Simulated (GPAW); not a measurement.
# PbSe (Clausthalite) (Fm-3m) in GPAW: notebook, part 2 of 2

GPAW 26.7.0.

### 4 Band structure, PBE

run.py reads:

```python
from ase.dft.bandgap import bandgap
from ase.io import write
from ase.spacegroup import crystal
from ase.units import GPa
from gpaw import GPAW, PW, setup_paths

setup_paths.insert(0, '.')

# Pb 4a
# Se 4b
atoms = crystal(['Pb', 'Se'],
                basis=[[0.0, 0.0, 0.0],
                       [0.5, 0.0, 0.0]],
                spacegroup=225, setting=1,  # Fm-3m
                cellpar=[6.1213, 6.1213, 6.1213, 90.0, 90.0, 90.0],
                primitive_cell=True)

calc = GPAW(mode=PW(600),
            xc='PBE',
            kpts={'size': (6, 6, 6), 'gamma': True},
            occupations={'name': 'fermi-dirac', 'width': 0.05},
            nbands=19,
            convergence={'density': 1e-05, 'energy': 1e-05},
            maxiter=150,
            txt='gpaw.txt')
atoms.calc = calc
energy = atoms.get_potential_energy()
forces = atoms.get_forces()
stress = atoms.get_stress()
calc.write('gs.gpw')
write('result.traj', atoms)
print(f'Energy: {energy:.6f} eV')
print('Forces (eV/A):')
print(forces.round(4))
print('Stress (GPa):', (stress / GPa).round(3))
print('Fermi level:', round(calc.get_fermi_level(), 4), 'eV')
print(f'Gap: {bandgap(calc)[0]:.4f} eV, direct: {bandgap(calc, direct=True)[0]:.4f} eV')

path = atoms.cell.bandpath('GXWKGLUWLK,UX', npoints=60, eps=1e-4)
bs_calc = calc.fixed_density(kpts=path, symmetry='off', nbands=31,
                             convergence={'bands': 'CBM+6.0', 'eigenstates': 1e-6}, txt='bands.txt')
bs = bs_calc.band_structure()
bs.write('bs.json')
print(f'Gap on the path: {bandgap(bs_calc)[0]:.4f} eV')
```

Potentials or basis: PAW data sets generated in the run's folder for this functional, pw.

Launch:

```bash
gpaw-setup -f PBE Pb Se
OMP_NUM_THREADS=1 python run.py
```

Hardware: 1 thread of AMD EPYC 9R14 (Zen 4), shared host.

Results (log left out):

```
Free energy             : -8.3992 eV
Pressure                : 2.2 GPa
Band gap on the k mesh  : 0.24 eV, direct
Band gap along the path : 0.24 eV, direct
```

Levels at the corners of the path, in eV from the valence-band top:
| point | band 6 | band 7 | band 8 | band 9 | band 10 | band 11 | band 12 | band 13 | band 14 |
| --- | --- | --- | --- | --- | --- | --- | --- | --- | --- |
| Γ | -13.62 | -6.27 | -1.93 | -1.93 | -1.93 | 4.65 | 4.65 | 4.65 | 6.49 |
| X | -12.19 | -7.34 | -5.03 | -3.28 | -3.28 | 3.66 | 5.55 | 5.55 | 5.99 |
| W | -12.17 | -7.98 | -4.28 | -4.28 | -0.82 | 1.83 | 4.91 | 4.91 | 7.69 |
| K | -12.21 | -8.00 | -4.62 | -2.77 | -2.43 | 3.35 | 3.96 | 5.39 | 5.79 |
| Γ | -13.62 | -6.27 | -1.93 | -1.93 | -1.93 | 4.65 | 4.65 | 4.65 | 6.49 |
| L | -12.57 | -8.78 | -1.51 | -1.51 | 0.00 | 0.24 | 1.64 | 1.64 | 8.52 |
| U | -12.21 | -8.00 | -4.62 | -2.77 | -2.43 | 3.35 | 3.96 | 5.39 | 5.79 |
| W | -12.17 | -7.98 | -4.28 | -4.28 | -0.82 | 1.83 | 4.91 | 4.91 | 7.69 |
| L | -12.57 | -8.78 | -1.51 | -1.51 | 0.00 | 0.24 | 1.64 | 1.64 | 8.52 |
| K | -12.21 | -8.00 | -4.62 | -2.77 | -2.43 | 3.35 | 3.96 | 5.39 | 5.79 |
| U | -12.21 | -8.00 | -4.62 | -2.77 | -2.43 | 3.35 | 3.96 | 5.39 | 5.79 |
| X | -12.19 | -7.34 | -5.03 | -3.28 | -3.28 | 3.66 | 5.55 | 5.55 | 5.99 |

Caveat: spin-orbit coupling is left out, which as a rule narrows the gap of such compounds by several tenths of an eV.

### 5 Band structure, BEEF-vdW, spin-orbit coupling, no magnetisation

run.py: that of step 4 with these lines changed.

```diff
@@ -1 +1,2 @@
+import numpy as np
 from ase.dft.bandgap import bandgap
@@ -3,6 +4,4 @@
 from ase.spacegroup import crystal
-from ase.units import GPa
-from gpaw import GPAW, PW, setup_paths
-
-setup_paths.insert(0, '.')
+from gpaw import GPAW, PW
+from gpaw.spinorbit import soc_eigenstates
 
@@ -18,3 +17,3 @@
 calc = GPAW(mode=PW(600),
-            xc='PBE',
+            xc={'name': 'BEEF-vdW', 'backend': 'libvdwxc'},
             kpts={'size': (6, 6, 6), 'gamma': True},
@@ -28,3 +27,2 @@
 forces = atoms.get_forces()
-stress = atoms.get_stress()
 calc.write('gs.gpw')
@@ -34,3 +32,2 @@
 print(forces.round(4))
-print('Stress (GPa):', (stress / GPa).round(3))
 print('Fermi level:', round(calc.get_fermi_level(), 4), 'eV')
@@ -38,3 +35,3 @@
 
-path = atoms.cell.bandpath('GXWKGLUWLK,UX', npoints=60, eps=1e-4)
+path = atoms.cell.bandpath('GXWKGLUWLK,UX', npoints=100, eps=1e-4)
 bs_calc = calc.fixed_density(kpts=path, symmetry='off', nbands=31,
@@ -44 +41,7 @@
 print(f'Gap on the path: {bandgap(bs_calc)[0]:.4f} eV')
+
+soc = soc_eigenstates(bs_calc, theta=90, phi=45)
+np.savetxt('soc_bands.dat', soc.eigenvalues(), fmt='%.4f')
+mesh = soc_eigenstates('gs.gpw', theta=90, phi=45)
+np.savetxt('soc_mesh.dat', mesh.eigenvalues(), fmt='%.4f')
+print('Fermi level with spin-orbit coupling:', round(mesh.fermi_level, 4), 'eV')
```

Potentials or basis: GPAW PAW data sets (gpaw-data 1.2.1), pw.

Launch:

```bash
OMP_NUM_THREADS=1 python run.py
```

gpaw.txt:

```text
__  _  _
 | _ |_)|_||  |
 |__||  | ||/\| - 26.7.0

Input parameters:
  mode=PW(ecut=600.0),
  convergence={'density': 1e-05, 'energy': 1e-05},
  kpts=MonkhorstPack(size=(6, 6, 6), gamma=True),
  maxiter=150,
  nbands=19,
  occupations=Occupations(name='fermi-dirac', width=0.05),
  xc=XC(name='BEEF-vdW', backend='libvdwxc')

Diagonalizing LCAO Hamiltonian
Converting LCAO to pw mode

                Se

       Pb

Atoms  # Å, Bohr magnetons
|   | symbol |        x |        y |        z |    initial magnetic moments |
|---|--------|----------|----------|----------|-----------------------------|
| 0 |     Pb | 0.000000 | 0.000000 | 0.000000 | ( 0.0000,  0.0000,  0.0000) |
| 1 |     Se | 3.060650 | 3.060650 | 3.060650 | ( 0.0000,  0.0000,  0.0000) |

Unit cell  # Å
| periodic |        x |        y |        z |  lengths |    angles |
[... 201 lines left out ...]
|iter:   5| | -451.076293 | -3.94 | -2.27 |
|iter:   6| | -451.076369 | -5.23 | -3.08 |
|iter:   7| | -451.076379c| -6.25 | -3.64 |
|iter:   8| | -451.076380c| -7.47c| -4.37 |
|iter:   9| | -451.076380c| -8.21c| -4.92 |
|iter:  10| | -451.076380c| -8.20c| -5.60c|

Converged in 10 steps
Energy contributions relative to reference atoms: (reference = -633377.995495)

Energy contributions:
  Kinetic:          60.236187
  Coulomb:         -57.683773
  Zero:             -0.127884
  External:          0.000000
  Xc:             -453.500642
  Entropy:          -0.000535
  Spinorbit:         0.000000
  ----------------------------
  Free energy:    -451.076647
  Extrapolated:   -451.076380

dipole moment: (-25.569706, -25.569706, -25.569706)  # |e|*Ang

Fermi level: 6.220
Eigenvalues  # (at kpt = [0.000, 0.000, 0.000])
| band index |      eig [eV] | occ [0-2] |
|------------|---------------|-----------|
|          0 |       -11.328 |     2.000 |
|        ... |               |           |
|          2 |       -11.327 |     2.000 |
|          3 |       -11.327 |     2.000 |
|          4 |       -11.327 |     2.000 |
|          5 |        -7.571 |     2.000 |
|          6 |        -0.179 |     2.000 |
|          7 |         4.109 |     2.000 |
[... 9 lines left out ...]
|         17 |        14.673 |     0.000 |
|         18 |        15.067 |     0.000 |

Gap: 0.338 eV
Transition (v -> c):
  (s=0, k=15, n=9, [0.50, 0.50, 0.50]) -> (s=0, k=15, n=10, [0.50, 0.50, 0.50])
No difference between direct/indirect transitions

Forces  # eV/Ang
|       x |        y |        z |
|---------|----------|----------|
| 0.00000 | -0.00000 | -0.00000 |  # Pb   0
| 0.00000 | -0.00000 | -0.00000 |  # Se   1

# Writing to gs.gpw (mode='')
```

stdout:

```text
Energy: -451.076380 eV
Forces (eV/A):
[[ 0. -0. -0.]
 [ 0. -0. -0.]]
Fermi level: 6.2196 eV
Gap: 0.3384 eV, direct: 0.3384 eV
Gap on the path: 0.3384 eV
Fermi level with spin-orbit coupling: 5.9014 eV
```

What came out:

```yaml
Free_energy: -451.0766 eV
Band_gap_on_the_k_mesh: 0.33 eV, direct
Band_gap_along_the_path: 0.40 eV, direct
```

Levels at the corners of the path, in eV from the valence-band top:
```
point  band 17  band 18  band 19  band 20  band 21  band 22  band 23  band 24
    Γ    -1.33    -1.33    -1.33    -1.33     3.10     3.10     6.04     6.04
    X    -3.20    -3.20    -2.62    -2.62     4.17     4.17     4.66     4.66
    W    -3.75    -3.75    -0.47    -0.47     2.00     2.00     5.24     5.24
    K    -2.55    -2.55    -1.92    -1.92     3.22     3.22     4.56     4.56
    Γ    -1.33    -1.33    -1.33    -1.33     3.10     3.10     6.04     6.04
    L    -1.05    -1.05     0.00     0.00     0.40     0.40     1.83     1.83
    U    -2.55    -2.55    -1.92    -1.92     3.22     3.22     4.56     4.56
    W    -3.75    -3.75    -0.47    -0.47     2.00     2.00     5.24     5.24
    L    -1.05    -1.05     0.00     0.00     0.40     0.40     1.83     1.83
    K    -2.55    -2.55    -1.92    -1.92     3.22     3.22     4.56     4.56
    U    -2.55    -2.55    -1.92    -1.92     3.22     3.22     4.56     4.56
    X    -3.20    -3.20    -2.62    -2.62     4.17     4.17     4.66     4.66
```

Caveat: spin-orbit coupling was added after a scalar SCF, so levels and gaps hold it while energy, forces, pressure and moments don't; this program's spin-orbit splittings come out too wide for heavy elements; the PAW data sets were made with another functional, which shifts forces and pressure a little.

### 6 Equation of state, PBEsol+D3(BJ)

run.py reads:

```python
from ase.calculators.mixing import SumCalculator
from ase.eos import EquationOfState
from ase.io import Trajectory, read
from ase.units import GPa
from dftd3.ase import DFTD3
from gpaw import GPAW, PW, setup_paths

setup_paths.insert(0, '.')

atoms = read('POSCAR')

traj = Trajectory('eos.traj', 'w')
volumes, energies = [], []
for x in [0.94, 0.96, 0.98, 1.0, 1.02, 1.04, 1.06]:
    a = atoms.copy()
    a.set_cell(atoms.cell * x**(1 / 3), scale_atoms=True)
    calc = GPAW(mode=PW(600),
                xc='PBEsol',
                kpts={'size': (6, 6, 6), 'gamma': True},
                occupations={'name': 'fermi-dirac', 'width': 0.05},
                nbands=19,
                convergence={'density': 1e-05, 'energy': 1e-05},
                maxiter=150,
                txt=f'eos-{x:.2f}.txt')
    a.calc = SumCalculator([calc, DFTD3(method='pbesol', damping='d3bj')])
    energies.append(a.get_potential_energy())
    volumes.append(a.get_volume())
    p = -a.get_stress()[:3].mean() / GPa
    calc.write(f'eos-{x:.2f}.gpw')
    traj.write(a)
    print(f'{x:.2f} {volumes[-1]:10.4f} A^3 {energies[-1]:14.6f} eV {p:9.3f} GPa', flush=True)

v0, e0, B = EquationOfState(volumes, energies, eos='birchmurnaghan').fit()
print(f'V0 = {v0:.4f} A^3, E0 = {e0:.6f} eV, B0 = {B / GPa:.2f} GPa')
```

POSCAR reads:

```
PbSe
1.0
    0.0000000000      3.0606500000      3.0606500000
    3.0606500000      0.0000000000      3.0606500000
    3.0606500000      3.0606500000      0.0000000000
Pb Se
1 1
Direct
    0.0000000000      0.0000000000      0.0000000000
    0.5000000000      0.5000000000      0.5000000000
```

Potentials or basis: PAW data sets generated in the run's folder for this functional, pw.

Launch:

```bash
gpaw-setup -f PBEsol Pb Se
OMP_NUM_THREADS=1 python run.py
```

It converged, with:

```
Equilibrium volume                      : 27.08 Å³/atom
Bulk modulus                            : 55 GPa
Pressure derivative of the bulk modulus : 4.0 (rough: it moves with the points fitted)
```

Energy against volume, from the lowest point:
| volume (Å³/atom) | energy (meV/atom) |
| --- | --- |
| 26.951 | 0.00 |
| 27.524 | 1.15 |
| 28.097 | 6.14 |
| 28.671 | 14.63 |
| 29.244 | 26.28 |
| 29.818 | 40.80 |
| 30.391 | 57.80 |

### 7 The runs side by side

```csv
task,level,potentials or basis,spin,band path,band points,spin axis theta (degrees),spin axis phi (degrees),soc after scf,gap on the mesh (eV)
equation of state,M06-L+D4,"GPAW PAW data sets (gpaw-data 1.2.1), pw",off,-,-,-,-,-,-
equation of state,r2SCAN,"GPAW PAW data sets (gpaw-data 1.2.1), pw",off,-,-,-,-,-,-
band structure,PBE,"PAW data sets generated in the run's folder for this functional, pw",off,"GXWKGLUWLK,UX",60,-,-,-,0.24
band structure,BEEF-vdW,"GPAW PAW data sets (gpaw-data 1.2.1), pw","SOC, no magnetisation","GXWKGLUWLK,UX",100,90,45,second variation,0.33
equation of state,PBEsol+D3(BJ),"PAW data sets generated in the run's folder for this functional, pw",off,-,-,-,-,-,-
```

Alike in all rows: cell as given; k mesh 6 × 6 × 6; cutoff (eV) 600; smearing fermi-dirac 0.05 eV.

Caveats: the PAW data sets were made with another functional, which shifts forces and pressure a little (some runs); the minimum lies near or beyond the end of the volumes run (some runs); spin-orbit coupling is left out, which as a rule narrows the gap of such compounds by several tenths of an eV (some runs); spin-orbit coupling was added after a scalar SCF, so levels and gaps hold it while energy, forces, pressure and moments don't (some runs); this program's spin-orbit splittings come out too wide for heavy elements (some runs).

Total energies depend on the potentials used, so only differences within one code and one set of settings carry meaning.

### 8 How close it comes

Step 4. A measured gap of PbSe is 0.15 eV (direct; 4.2 K; a printed reference work, monograph); the calculated 0.24 eV misses it by +0.09 eV. 2 values of this kind are on record (0.15 to 0.28 eV); this one was drawn at random. Spin-orbit coupling on Pb, Se is left out. The value is that of PBE, without temperature or zero-point motion.

Step 5. A measured gap of PbSe is 0.28 eV (direct; 300 K; a printed reference work, monograph); the calculated 0.33 eV misses it by +0.05 eV. 2 values of this kind are on record (0.15 to 0.28 eV); this one was drawn at random. The value is that of BEEF-vdW on a finite k mesh, which can miss the band edges, without temperature or zero-point motion.

Step 6. The cell as given is a measured one (28.67 Å³/atom); PBEsol+D3(BJ) puts the equilibrium volume -5.6 % from it, thermal expansion not counted.
